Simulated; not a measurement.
A plane-wave DFT run (scalar-relativistic PAW potentials unless the input names others): input and command.

```yaml
crystal:
  lattice:
    - [-3.6764026734, 0.0, 0.0]
    - [0.0, 0.0, -5.9413923859]
    - [0.0, -6.2237135712, 0.0]
  atoms:
    - { symbol: Na, position: [0.5, 0.75, 0.170011672] }
    - { symbol: Na, position: [1.0, 0.75, 0.670011672] }
    - { symbol: Na, position: [1.0, 0.25, 0.329988328] }
    - { symbol: Na, position: [0.5, 0.25, 0.829988328] }
basis:
  ecutwfc: 420
kpoints:
  mp_grid: { grid: [10, 6, 6] }
hamiltonian:
  xc: pbe
  dispersion: d3bj
scf:
  occupations: { method: gaussian, width: 0.1 }
  max_iter: 75
output:
  forces: true
  eigenvalues: true
  stress: true
total_charge: 0.5
```

```bash
dft run input.yaml --threads 1 --pin off --max-ram 2560MiB --backend cpu --events-out ev --progress --plain --runs-dir out
```

Abridged log:
```
Basis set: ecut = 420 eV, 2651 PW (Γ), exchange–correlation on 50×80×90 points (8 copies of the dense FFT grid, shifted against one another)
Bands: 22, of which v1, the nominal top of the filled ones, is band 18 counted from 1 (17 counted from 0)
Symmetry: 16 space group operations
k-points: 96 of 360
SCF iter   1: F=—  HF=-5947.843652 eV  |F-HF|=—  |Δ(HF+E_count)|=         —  Δρ=3.07e-2  dr2=8.83e-1  ethr=1.77e-3  ⟨swp⟩=4.5  Hψ=9032  notcnv=0
SCF iter   2: F=—  HF=-5947.464351 eV  |F-HF|=—  |Δ(HF+E_count)|=   3.79e-1  Δρ=1.20e-2  dr2=2.23e-1  ethr=1.77e-3  ⟨swp⟩=2.0  Hψ=4588  notcnv=0  defer=26
SCF iter   3: F=—  HF=-5947.365438 eV  |F-HF|=—  |Δ(HF+E_count)|=   9.89e-2  Δρ=3.84e-3  dr2=3.51e-2  ethr=6.29e-4  ⟨swp⟩=3.0  Hψ=3763  notcnv=0  defer=28
SCF iter   4: F=—  HF=-5947.351486 eV  |F-HF|=—  |Δ(HF+E_count)|=   1.40e-2  Δρ=1.06e-3  dr2=1.49e-3  ethr=9.88e-5  ⟨swp⟩=2.0  Hψ=3414  notcnv=0  defer=28
SCF iter   5: F=—  HF=-5947.351899 eV  |F-HF|=—  |Δ(HF+E_count)|=   4.13e-4  Δρ=1.23e-4  dr2=2.15e-5  ethr=4.21e-6  ⟨swp⟩=1.0  Hψ=2084  notcnv=0  defer=28
SCF iter   6: F=—  HF=-5947.351993 eV  |F-HF|=—  |Δ(HF+E_count)|=   9.37e-5  Δρ=3.60e-5  dr2=2.44e-6  ethr=6.06e-8  ⟨swp⟩=1.9  Hψ=2263  notcnv=0  defer=28
SCF iter   7: F=—  HF=-5947.351995 eV  |F-HF|=—  |Δ(HF+E_count)|=   1.91e-6  Δρ=1.00e-5  dr2=2.01e-7  ethr=6.87e-9  ⟨swp⟩=1.9  Hψ=2259  notcnv=0  defer=28
SCF iter   8: F=-5947.351995 eV  HF=-5947.351995 eV  |F-HF|=8.51e-9  |Δ(HF+E_count)|=   1.39e-7  Δρ=1.95e-6  dr2=6.42e-9  ethr=2.82e-10  ⟨swp⟩=5.0  Hψ=6632  notcnv=0
SCF 1 converged in 8 iterations: F = -5947.351995 eV  dr2 = 6.42e-9
SCF converged after 8 iterations
Free energy (F): -5947.351995 eV
Harris-Foulkes:  -5947.351995 eV  (|F-HF|=8.51e-9)
Internal energy: -5947.342626 eV  (E = F + TS)
E sigma→0 (E₀):  -5947.347310 eV
Entropy (-TS):   -0.009369 eV (-2.342 meV/atom)
Fermi energy:    2.042619 eV
  E_disp       = -0.669475  (pairwise vdW)
--- Forces (eV/Å), atoms counted from 1 ---
  atom   1  Na     0.00000000    -0.00366184     0.00000000
  atom   2  Na     0.00000000    -0.00366184     0.00000000
  atom   3  Na     0.00000000     0.00366184     0.00000000
  atom   4  Na     0.00000000     0.00366184     0.00000000
--- Stress (GPa, compression-positive) ---
        1.199473       0.000000       0.000000
        0.000000       1.345329       0.000000
        0.000000       0.000000       1.282968
  P = ⅓ Tr σ = 1.2759 GPa (12.759 kbar)
```

Q: What is wrong with this input?

A: The fault is a net charge on a solid that should be neutral, 0.5 electrons a cell too few, offset by a uniform background, so that energy and pressure hang on that convention (total_charge: not typed → 0.5, the first being the value of the sound run). Setting it back cures it. The run converged all the same, with a total energy on another zero, pressure 1.28 GPa (with the neutralising background of the charged cell), largest force 0.004 eV/Å, no gap on the mesh, so convergence alone doesn't show that an input is right. A reference run on usual settings, whose relaxation ended at this geometry, converged, and the end of its own relaxation has pressure 0.00 GPa, largest force 0.004 eV/Å, no gap on the mesh.

It took 7.8 s on 1 thread of Intel(R) Xeon(R) Platinum 8488C (Sapphire Rapids) (shared host), peak memory 0.52 GiB.